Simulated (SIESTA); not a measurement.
# MgMn2B2O6 (P1) in SIESTA: reference runs

Reference runs on MgMn2B2O6: the cell as given and a disturbed copy.

All numbers are computed with SIESTA 5.4.2; they aren't measurements. Logs are shortened: lines on timing, memory, paths and dates and some standing lists are left out, and cuts for length are marked.

## (1) The crystal as given

The typed cell holds 11 atoms: a = 5.022 Å, b = 5.074 Å, c = 5.889 Å, α = 85.88°, β = 72.51°, γ = 60.37°.

The cell comes from a database or a generator and needn't be the stable form of this composition.

## (2) Single point, PBE, collinear spin, ferromagnetic start

Input file MgMn2B2O6.fdf:

```
SystemName                      MgMn2B2O6
SystemLabel                     MgMn2B2O6
NumberOfSpecies                 4
NumberOfAtoms                   11
%block ChemicalSpeciesLabel
  1  25 Mn
  2  12 Mg
  3   8 O
  4   5 B
%endblock ChemicalSpeciesLabel

LatticeConstant                 1.0 Ang
%block LatticeVectors
     5.0219431266     0.0000000000     0.0000000000
     2.5085359594     4.4108991937     0.0000000000
     1.7695583004    -0.5201241255     5.5927937634
%endblock LatticeVectors
AtomicCoordinatesFormat         Fractional
%block AtomicCoordinatesAndAtomicSpecies
     0.5366410200     0.6967348200     0.3589126800  1  Mn
     0.9908797400     0.9865448400     0.0295582300  1  Mn
     0.4420466100     0.2770455700     0.7055834200  2  Mg
     0.4975206400     0.2998962900     0.3453630600  3  O
     0.7421725900     0.9077024800     0.8171830200  3  O
     0.9904617100     0.3616721200     0.8214270100  3  O
     0.0032279000     0.6208575000     0.2514468100  3  O
     0.2021537600     0.0831543500     0.2636607200  3  O
     0.4794585500     0.6489953600     0.7435474900  3  O
     0.2284614900     0.3366949300     0.2854669800  4  B
     0.7441189900     0.6378447500     0.7945165700  4  B
%endblock AtomicCoordinatesAndAtomicSpecies

%block kgrid.MonkhorstPack
    7   0   0  0.0
    0   6   0  0.0
    0   0   5  0.0
%endblock kgrid.MonkhorstPack
XC.Functional                   GGA
XC.Authors                      PBE
PAO.BasisSize                   DZP
PAO.EnergyShift                 0.003 Ry
Mesh.Cutoff                     800 Ry
Spin                            polarized
%block DM.InitSpin
    1   4.000
    2   4.000
    3   0.000
    4   0.000
    5   0.000
    6   0.000
    7   0.000
    8   0.000
    9   0.000
   10   0.000
   11   0.000
%endblock DM.InitSpin
OccupationFunction              FD
ElectronicTemperature           0.05 eV
MaxSCFIterations                200
SCF.MustConverge                false
SCF.Mixer.Method                Pulay
SCF.Mixer.Weight                0.1
SCF.Mixer.History               10
SCF.DM.Tolerance                5.0e-05
SCF.H.Tolerance                 1.0e-03 eV
WriteForces                     true
Charge.Mulliken                 end
Charge.Hirshfeld                end
Charge.Voronoi                  end
SaveRho                         true
SaveElectrostaticPotential      true
%block PAO.Basis
  Mn 5
  n=3 0 2
    2.732 0.000
  n=4 0 2
    7.626 0.000
  n=3 1 2
    3.070 0.000
  n=4 1 1
    7.626
  n=3 2 2
    5.108 0.000
  Mg 4
  n=2 0 2
    2.604 0.000
  n=3 0 2
    8.245 0.000
  n=2 1 2
    2.943 0.000
  n=3 1 1
    8.245
%endblock PAO.Basis
```

Potentials or basis: PseudoDojo 0.4 standard (PBE files), DZP (energy shift 0.003 Ry; two zetas on semicore shells).

Launch:

```sh
$ siesta MgMn2B2O6.fdf > MgMn2B2O6.out 2>&1
```

MgMn2B2O6.out:

```text
Version         : 5.4.2

[... 6 lines left out ...]
 NOTE: Please see the manual for full details and compatibility measures.

reinit: Reading from file MgMn2B2O6.fdf

reinit: -----------------------------------------------------------------------
reinit: System Name: MgMn2B2O6
reinit: -----------------------------------------------------------------------
reinit: System Label: MgMn2B2O6
reinit: -----------------------------------------------------------------------

NOTE on units for spin output:
{S} is the spin magnetic moment, in units of the Bohr magneton,
assuming a g-factor for the electron spin of exactly 2.
The spin magnetic moment is then numerically equal to the charge inbalance,
in units of electrons, between the spin-up and -down channels.

initatom: Reading input for the pseudopotentials and atomic orbitals ----------
Species number:   1 Atomic number:   25 Label: Mn
Species number:   2 Atomic number:   12 Label: Mg
Species number:   3 Atomic number:    8 Label: O
Species number:   4 Atomic number:    5 Label: B

Ground state valence configuration (from tables):   4s02  4p00  3d05  4f00
Ground state valence configuration (from tables):   3s02  3p00  3d00  4f00
Ground state valence configuration (from tables):   2s02  2p04  3d00  4f00
Ground state valence configuration (from tables):   2s02  2p01  3d00  4f00

---- Processing specs for species: Mn
Reading pseudopotential information in PSML from:
  Mn.psml
PSML file version: 1.1
Using libxc ids:  101 130
GGA--PBE XC_GGA_X_PBE--XC_GGA_C_PBE pb
Semicore shell(s) with  8 electrons included in the valence for Mn

---- Processing specs for species: Mg
Reading pseudopotential information in PSML from:
  Mg.psml
PSML file version: 1.1
Using libxc ids:  101 130
GGA--PBE XC_GGA_X_PBE--XC_GGA_C_PBE pb
Semicore shell(s) with  8 electrons included in the valence for Mg

---- Processing specs for species: O
Reading pseudopotential information in PSML from:
  O.psml
PSML file version: 1.1
Using libxc ids:  101 130
GGA--PBE XC_GGA_X_PBE--XC_GGA_C_PBE pb

---- Processing specs for species: B
Reading pseudopotential information in PSML from:
  B.psml
PSML file version: 1.1
Using libxc ids:  101 130
GGA--PBE XC_GGA_X_PBE--XC_GGA_C_PBE pb

---- Pseudopotential check for Mn

Pseudized shells:
3s( 2.00) rc: 1.40
[... 1077 lines left out ...]
Atom  Qatom  Qorb
               2s      2s      3s      3s      2py     2pz     2px     2py
               2pz     2px     3py     3pz     3px
   3  4.330   0.977   0.017   0.025   0.095   0.981   0.983   0.981   0.025
              0.022   0.024   0.072   0.067   0.061

Species: O
Atom  Qatom  Qorb
               2s      2s      2py     2pz     2px     2py     2pz     2px
               3Pdxy   3Pdyz   3Pdz2   3Pdxz   3Pdx2-y2
   4  3.287   0.848   0.015   0.938   0.941   0.543  -0.080  -0.099   0.165
              0.003   0.002   0.002   0.004   0.004
   5  3.235   0.824   0.028   0.626   0.852   0.806   0.112  -0.029   0.004
              0.003   0.002   0.001   0.003   0.002
   6  3.228   0.819   0.030   0.537   0.848   0.863   0.178  -0.027  -0.033
              0.002   0.004   0.002   0.001   0.003
   7  3.202   0.807   0.040   0.485   0.821   0.810   0.219  -0.003   0.005
              0.004   0.004   0.002   0.002   0.005
   8  3.199   0.809   0.039   0.584   0.822   0.718   0.143  -0.003   0.068
              0.005   0.004   0.002   0.003   0.003
   9  3.291   0.846   0.016   0.992   0.918   0.537  -0.113  -0.087   0.170
              0.002   0.002   0.003   0.004   0.003

Species: B
Atom  Qatom  Qorb
               2s      2s      2py     2pz     2px     2py     2pz     2px
               3Pdxy   3Pdyz   3Pdz2   3Pdxz   3Pdx2-y2
  10  1.743   0.373   0.072   0.124   0.263   0.171   0.244   0.021   0.185
              0.085   0.058   0.019   0.037   0.090
  11  1.698   0.374   0.070   0.168   0.202   0.187   0.191   0.059   0.166
              0.082   0.056   0.018   0.038   0.085

mulliken: Qtot =       46.000

mulliken: Spin DOWN

Species: Mn
Atom  Qatom  Qorb
               3s      3s      4s      4s      3py     3pz     3px     3py
               3pz     3px     4py     4pz     4px     3dxy    3dyz    3dz2
               3dxz    3dx2-y2 3dxy    3dyz    3dz2    3dxz    3dx2-y2
   1  4.530   0.974   0.017   0.092  -0.032   0.989   0.990   0.989   0.012
              0.012   0.012   0.051   0.048   0.054   0.099   0.054   0.087

              0.055   0.089  -0.016  -0.009  -0.012  -0.009  -0.016
   2  4.562   0.978   0.016   0.184  -0.076   0.992   0.992   0.992   0.011
              0.010   0.011   0.057   0.065   0.052   0.045   0.093   0.040

              0.092   0.079  -0.008  -0.019  -0.008  -0.018  -0.017

Species: Mg
Atom  Qatom  Qorb
               2s      2s      3s      3s      2py     2pz     2px     2py
               2pz     2px     3py     3pz     3px
   3  4.350   0.977   0.017   0.042   0.086   0.981   0.983   0.981   0.025
              0.022   0.024   0.074   0.072   0.065

Species: O
Atom  Qatom  Qorb
               2s      2s      2py     2pz     2px     2py     2pz     2px
               3Pdxy   3Pdyz   3Pdz2   3Pdxz   3Pdx2-y2
   4  3.234   0.850   0.010   0.935   0.941   0.545  -0.097  -0.114   0.155
              0.002   0.001   0.002   0.002   0.002
   5  3.203   0.826   0.024   0.627   0.852   0.802   0.106  -0.039  -0.003
              0.002   0.002   0.001   0.002   0.002
   6  3.195   0.820   0.027   0.536   0.848   0.861   0.172  -0.037  -0.040
              0.002   0.002   0.001   0.001   0.002
   7  3.134   0.812   0.034   0.484   0.813   0.799   0.208  -0.016  -0.008
              0.001   0.003   0.001   0.001   0.003
   8  3.133   0.816   0.032   0.576   0.812   0.709   0.140  -0.016   0.055
              0.003   0.002   0.001   0.002   0.002
   9  3.241   0.848   0.011   0.988   0.919   0.539  -0.128  -0.104   0.159
              0.002   0.001   0.002   0.002   0.002

Species: B
Atom  Qatom  Qorb
               2s      2s      2py     2pz     2px     2py     2pz     2px
               3Pdxy   3Pdyz   3Pdz2   3Pdxz   3Pdx2-y2
  10  1.717   0.378   0.067   0.128   0.256   0.171   0.242   0.014   0.183
              0.082   0.056   0.017   0.037   0.085
  11  1.701   0.384   0.065   0.172   0.221   0.191   0.190   0.044   0.162
              0.081   0.055   0.015   0.036   0.084

mulliken: Qtot =       36.000

Mulliken Atomic Populations:
Atom #   charge [q] valence [e]      Sz [e]  Species
     1     1.112051   13.887949    4.828490  Mn
     2     1.009766   13.990234    4.866666  Mn
     3     1.320092    8.679908   -0.019654  Mg
     4    -0.521088    6.521088    0.052364  O
     5    -0.437959    6.437959    0.031503  O
     6    -0.423213    6.423213    0.032760  O
     7    -0.336177    6.336177    0.068317  O
     8    -0.332669    6.332669    0.066160  O
     9    -0.532737    6.532737    0.050002  O
    10    -0.459270    3.459270    0.026258  B
    11    -0.398797    3.398797   -0.002866  B
 Total     0.000000               10.000000

Hirshfeld Atomic Populations:
Atom #   charge [q] valence [e]      Sz [e]  Species
     1     0.510579   14.489421    4.557713  Mn
     2     0.491423   14.508577    4.604680  Mn
     3     0.441126    9.558874    0.053467  Mg
     4    -0.276204    6.276204    0.123004  O
     5    -0.304833    6.304833    0.068116  O
     6    -0.304510    6.304510    0.070527  O
     7    -0.285688    6.285688    0.144392  O
     8    -0.282297    6.282297    0.142936  O
     9    -0.277447    6.277447    0.112250  O
    10     0.143183    2.856817    0.071389  B
    11     0.144668    2.855332    0.051524  B
 Total     0.000001               10.000000

Voronoi Atomic Populations:
Atom #   charge [q] valence [e]      Sz [e]  Species
     1     0.527612   14.472388    4.601996  Mn
     2     0.502853   14.497147    4.627788  Mn
     3     0.481097    9.518903    0.010017  Mg
     4    -0.304561    6.304561    0.131622  O
     5    -0.331323    6.331323    0.071096  O
     6    -0.332657    6.332657    0.073306  O
     7    -0.306341    6.306341    0.146689  O
     8    -0.300518    6.300518    0.145235  O
     9    -0.302705    6.302705    0.119624  O
    10     0.181439    2.818561    0.041818  B
    11     0.185105    2.814895    0.030810  B
 Total     0.000001               10.000000

Job completed
```

It took 4.6 min on 1 thread of Intel Xeon 6975P-C (Granite Rapids), shared host; peak memory 0.66 GiB.

Results:

```
Free energy            : -10410.7652 eV
Pressure               : -0.2 GPa
Largest force          : 0.554 eV/Å
Band gap on the k mesh : 1.63 eV, indirect (least direct gap 1.70 eV)
Net moment             : 10.00 μB per cell
Site moments           : Mn +4.83, +4.87; Mg -0.02; O +0.05, +0.03, +0.07; B +0.03, -0.00 μB
Hirshfeld charges      : Mn +0.51, +0.49; Mg +0.44; O -0.28, -0.30, -0.29; B +0.14 e
Voronoi charges        : Mn +0.53, +0.50; Mg +0.48; O -0.30, -0.33, -0.31; B +0.18, +0.19 e
```

Forces in eV/Å, atoms in the order of the input:
```
Mn  -0.007  0.093 -0.102
Mn  -0.034  0.027 -0.068
Mg   0.043 -0.076  0.060
O    0.405  0.085 -0.080
O    0.395  0.096  0.111
O   -0.059 -0.442  0.162
O   -0.294  0.466 -0.054
O   -0.189 -0.465  0.035
O   -0.316  0.204 -0.117
B    0.013  0.027  0.056
B    0.048 -0.021  0.004
```

Stress tensor (GPa, compression positive):
```
 0.01  0.02  0.44
 0.02  0.77 -0.37
 0.44 -0.37 -1.41
```

Caveat: Mulliken charges of long-ranged orbitals can have an unphysical sign; short orbitals over semicore shells can move pressures by several GPa; an odd mesh through Γ misses points on the zone boundary, where band edges often lie; the basis of atomic orbitals isn't converged, which shifts pressures, moduli and gaps; only a ferromagnetic start was run, and an antiferromagnetic order may lie lower in energy. Expect the measured gap to be larger: semilocal functionals such as PBE lack the derivative discontinuity.

[end of part 1 of 2]
